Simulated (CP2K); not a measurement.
**BP in CP2K: convergence with k mesh**

Input of the first run (k mesh 3 × 3 × 3); the others differ in this setting and in those tied to it:

bp_converge.inp

```
&GLOBAL
  PROJECT bp_converge
  RUN_TYPE ENERGY_FORCE
  PRINT_LEVEL LOW
&END GLOBAL
&FORCE_EVAL
  METHOD QS
  STRESS_TENSOR ANALYTICAL
  &DFT
    BASIS_SET_FILE_NAME BASIS_pob
    POTENTIAL_FILE_NAME POTENTIAL_UZH
    &MGRID
      CUTOFF 500
      REL_CUTOFF 60
      NGRIDS 4
    &END MGRID
    &QS
      METHOD GAPW
      EPS_DEFAULT 1.0E-9
    &END QS
    &KPOINTS
      SCHEME MONKHORST-PACK 3 3 3
      GAMMA_CENTERED T
      SYMMETRY T
      SYMMETRY_BACKEND SPGLIB
    &END KPOINTS
    &SCF
      SCF_GUESS ATOMIC
      EPS_SCF 1.0E-6
      MAX_SCF 100
      ADDED_MOS 10
      CHOLESKY OFF
      EPS_EIGVAL 1.0E-7
      &DIAGONALIZATION ON
        ALGORITHM STANDARD
      &END DIAGONALIZATION
      &MIXING ON
        METHOD BROYDEN_MIXING
        ALPHA 0.4
        BETA 1.5
        NBUFFER 8
      &END MIXING
      &SMEAR ON
        METHOD FERMI_DIRAC
        ELECTRONIC_TEMPERATURE [K] 580.226
      &END SMEAR
    &END SCF
    &XC
      &XC_FUNCTIONAL
        &LDA_X
        &END LDA_X
        &LDA_C_PW
        &END LDA_C_PW
      &END XC_FUNCTIONAL
    &END XC
    &PRINT
      &KPOINTS ON
      &END KPOINTS
      &MULLIKEN ON
      &END MULLIKEN
      &MO ON
        ENERGIES T
        OCCUPATION_NUMBERS T
        &EACH
          QS_SCF 0
        &END EACH
        ADD_LAST NUMERIC
      &END MO
    &END PRINT
  &END DFT
  &SUBSYS
    &CELL
      A 3.2088505730 0.0000000000 0.0000000000
      B 1.6044252865 2.7789461132 0.0000000000
      C 1.6044252865 0.9263153711 2.6200155216
      PERIODIC XYZ
    &END CELL
    &COORD
      SCALED
      P   0.7493460000 0.7606260000 0.7500360000
      B   0.0081880000 0.0042710000 -0.0132410000
    &END COORD
    &KIND P
      BASIS_SET pob-DZVP-rev2
      POTENTIAL ALL
      LEBEDEV_GRID 110
      RADIAL_GRID 80
    &END KIND
    &KIND B
      BASIS_SET pob-DZVP-rev2
      POTENTIAL ALL
      LEBEDEV_GRID 110
      RADIAL_GRID 80
    &END KIND
    &PRINT
      &ATOMIC_COORDINATES ON
      &END ATOMIC_COORDINATES
      &CELL ON
      &END CELL
      &SYMMETRY ON
      &END SYMMETRY
    &END PRINT
  &END SUBSYS
  &PRINT
    &FORCES ON
    &END FORCES
    &STRESS_TENSOR ON
    &END STRESS_TENSOR
  &END PRINT
&END FORCE_EVAL
```

Potentials or basis: all electrons (GAPW); pob-DZVP-rev2 basis.

Run with:

```sh
$ OMP_NUM_THREADS=1 cp2k.psmp -i bp_converge.inp -o bp_converge.out
```

The cell isn't the ideal one: atoms moved at random, drawn with an rms of 0.05 Å.

Hardware: 1 thread of Arm Neoverse V1 (shared host).

The values tried are 3 × 3 × 3, 4 × 4 × 4, 5 × 5 × 5, 6 × 6 × 6, 7 × 7 × 7, 8 × 8 × 8, 10 × 10 × 10, 12 × 12 × 12, loosest first. From which on does the energy stay within 1 meV/atom of the tightest run that finished?

From 8 × 8 × 8 on.

```csv
k mesh,"energy less the tightest run, at zero smearing (meV/atom)",pressure (GPa),largest force (eV/Å),gap on the mesh (eV),SCF cycles,CPU time (s),peak memory (GiB)
3 × 3 × 3,291.14,-3.13,1.012,1.108,15,7.7,0.2
4 × 4 × 4,76.36,-5.54,0.936,1.239,15,8.4,0.2
5 × 5 × 5,22.31,-6.23,0.912,1.113,15,9.5,0.2
6 × 6 × 6,7.00,-6.46,0.903,1.169,15,11,0.2
7 × 7 × 7,2.31,-6.53,0.900,1.157,15,13,0.21
8 × 8 × 8,0.79,-6.55,0.899,1.115,15,17,0.21
10 × 10 × 10,0.09,-6.57,0.899,1.121,15,26,0.23
12 × 12 × 12,0.00,-6.57,0.899,1.139,15,40,0.28
```

Against the tightest run, the pressure stays within 0.1 GPa from 7 × 7 × 7 on; the largest force stays within 0.005 eV/Å from 6 × 6 × 6 on. Not settled before the last step: the gap on the mesh (to 0.01 eV). Meshes of other sizes hit other points, so gaps and Fermi surfaces needn't settle smoothly. The tightest run that finished is the yardstick and may itself not be fully converged.

Caveat, for the tightest run too: the basis of atomic orbitals isn't converged, which shifts pressures, moduli and gaps.
